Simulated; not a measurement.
A relaxation computed with an electronic-structure code, from input to last step.

```yaml
crystal:
  lattice:
    - [4.0458258754, 0.0, 0.0]
    - [-2.0229129377, 3.5037879873, 0.0]
    - [0.0, 0.0, 19.9431354611]
  atoms:
    - { symbol: Al, position: [0.3333333333, 0.6666666667, 0.0002302936] }
    - { symbol: Al, position: [0.6666666667, 0.3333333333, 0.1668969603] }
    - { symbol: As, position: [0.3333333333, 0.6666666667, 0.1251030397] }
    - { symbol: As, position: [0.6666666667, 0.3333333333, 0.2917697064] }
    - { symbol: Al, position: [0.3333333333, 0.6666666667, 0.3335636269] }
    - { symbol: Al, position: [0.6666666667, 0.3333333333, 0.5002302936] }
    - { symbol: As, position: [0.3333333333, 0.6666666667, 0.4584363731] }
    - { symbol: As, position: [0.6666666667, 0.3333333333, 0.6251030397] }
    - { symbol: Ga, position: [0.3333333333, 0.6666666667, 0.6668969603] }
    - { symbol: Ga, position: [0.6666666667, 0.3333333333, 0.8335636269] }
    - { symbol: As, position: [0.3333333333, 0.6666666667, 0.7917697064] }
    - { symbol: As, position: [0.6666666667, 0.3333333333, 0.9584363731] }
basis:
  ecutwfc: 420
kpoints:
  mp_grid: { grid: [12, 12, 2] }
hamiltonian:
  xc: pbe
scf:
  occupations: { method: gaussian, width: 0.1 }
output:
  forces: true
  stress: true
  eigenvalues: true
  populations: true
relax:
  adjacent_minimum: "off"
  f_tol: 0.01
  max_steps: 45
  cell: { stress_tol: 0.05 }
```

```bash
dft run input.yaml --threads 4 --pin off --max-ram 12288MiB --backend cpu --events-out ev --progress --plain --runs-dir out
```

All numbers below come from an electronic-structure code, DFT PBE, scalar-relativistic, plane waves, PAW.

Of 4 frames 4 are shown, positions in Å and forces in eV/Å; the SCF threshold varies from step to step. Steps run on the plane waves of an earlier cell, with a Pulay correction in the pressure. The basis is chosen afresh for the last frame, the zero of the energies, and can be on the way; energy and pressure step there, also at an unchanged geometry.

```xyz
12
Lattice="4.0458 0.0000 0.0000 -2.0229 3.5038 0.0000 0.0000 0.0000 19.9431" Properties=species:S:1:pos:R:3:forces:R:3 pbc="T T T" step=1 free_energy_over_end_meV_per_atom=0.12 pressure_GPa=0.01
Al    0.0000    2.3359    0.0046    0.0000    0.0000   -0.0330
Al    2.0229    1.1679    3.3284    0.0000    0.0000    0.0040
As    0.0000    2.3359    2.4949    0.0000    0.0000    0.0030
As    2.0229    1.1679    5.8188    0.0000    0.0000   -0.0020
Al    0.0000    2.3359    6.6523    0.0000    0.0000    0.0040
Al    2.0229    1.1679    9.9762    0.0000    0.0000   -0.0300
As    0.0000    2.3359    9.1427    0.0000    0.0000    0.0040
As    2.0229    1.1679   12.4665    0.0000    0.0000   -0.0780
Ga    0.0000    2.3359   13.3000    0.0000    0.0000    0.0410
Ga    2.0229    1.1679   16.6239    0.0000    0.0000    0.0150
As    0.0000    2.3359   15.7904    0.0000    0.0000   -0.0100
As    2.0229    1.1679   19.1142    0.0000    0.0000    0.0830
12
Lattice="4.0430 0.0000 0.0000 -2.0215 3.5013 0.0000 0.0000 0.0000 19.9733" Properties=species:S:1:pos:R:3:forces:R:3 pbc="T T T" step=2 free_energy_over_end_meV_per_atom=0.03 pressure_GPa=0.00
Al    0.0000    2.3342    0.0146    0.0000    0.0000    0.0020
Al    2.0215    1.1671    3.3361    0.0000    0.0000    0.0020
As    0.0000    2.3342    2.5034    0.0000    0.0000    0.0030
As    2.0215    1.1671    5.8239    0.0000    0.0000   -0.0020
Al    0.0000    2.3342    6.6563    0.0000    0.0000   -0.0010
Al    2.0215    1.1671    9.9734    0.0000    0.0000    0.0100
As    0.0000    2.3342    9.1437    0.0000    0.0000    0.0020
As    2.0215    1.1671   12.4645    0.0000    0.0000    0.0430
Ga    0.0000    2.3342   13.3214    0.0000    0.0000   -0.0270
Ga    2.0215    1.1671   16.6673    0.0000    0.0000   -0.0330
As    0.0000    2.3342   15.8182    0.0000    0.0000    0.0160
As    2.0215    1.1671   19.1636    0.0000    0.0000   -0.0140
12
Lattice="4.0446 0.0000 0.0000 -2.0223 3.5027 0.0000 0.0000 0.0000 19.9576" Properties=species:S:1:pos:R:3:forces:R:3 pbc="T T T" step=3 free_energy_over_end_meV_per_atom=0.00 pressure_GPa=0.00
Al    0.0000    2.3352    0.0106    0.0000    0.0000    0.0000
Al    2.0223    1.1676    3.3326    0.0000    0.0000    0.0010
As    0.0000    2.3352    2.5003    0.0000    0.0000    0.0010
As    2.0223    1.1676    5.8210    0.0000    0.0000   -0.0020
Al    0.0000    2.3352    6.6530    0.0000    0.0000    0.0010
Al    2.0223    1.1676    9.9708    0.0000    0.0000    0.0010
As    0.0000    2.3352    9.1413    0.0000    0.0000   -0.0010
As    2.0223    1.1676   12.4616    0.0000    0.0000    0.0010
Ga    0.0000    2.3352   13.3099    0.0000    0.0000   -0.0010
Ga    2.0223    1.1676   16.6474    0.0000    0.0000   -0.0060
As    0.0000    2.3352   15.8048    0.0000    0.0000    0.0020
As    2.0223    1.1676   19.1431    0.0000    0.0000    0.0030
12
Lattice="4.0446 0.0000 0.0000 -2.0223 3.5027 0.0000 0.0000 0.0000 19.9576" Properties=species:S:1:pos:R:3:forces:R:3 pbc="T T T" step=4 free_energy_over_end_meV_per_atom=0.00 pressure_GPa=0.00
Al    0.0000    2.3352    0.0106    0.0000    0.0000    0.0000
Al    2.0223    1.1676    3.3326    0.0000    0.0000    0.0010
As    0.0000    2.3352    2.5003    0.0000    0.0000    0.0010
As    2.0223    1.1676    5.8210    0.0000    0.0000   -0.0020
Al    0.0000    2.3352    6.6530    0.0000    0.0000    0.0010
Al    2.0223    1.1676    9.9708    0.0000    0.0000    0.0010
As    0.0000    2.3352    9.1413    0.0000    0.0000   -0.0010
As    2.0223    1.1676   12.4616    0.0000    0.0000    0.0010
Ga    0.0000    2.3352   13.3099    0.0000    0.0000   -0.0010
Ga    2.0223    1.1676   16.6474    0.0000    0.0000   -0.0060
As    0.0000    2.3352   15.8048    0.0000    0.0000    0.0020
As    2.0223    1.1676   19.1431    0.0000    0.0000    0.0030
```

Time: 76 s on 4 threads of AMD EPYC 7R43 64-Core Processor (Zen 3) (shared host), peak memory 1.3 GiB.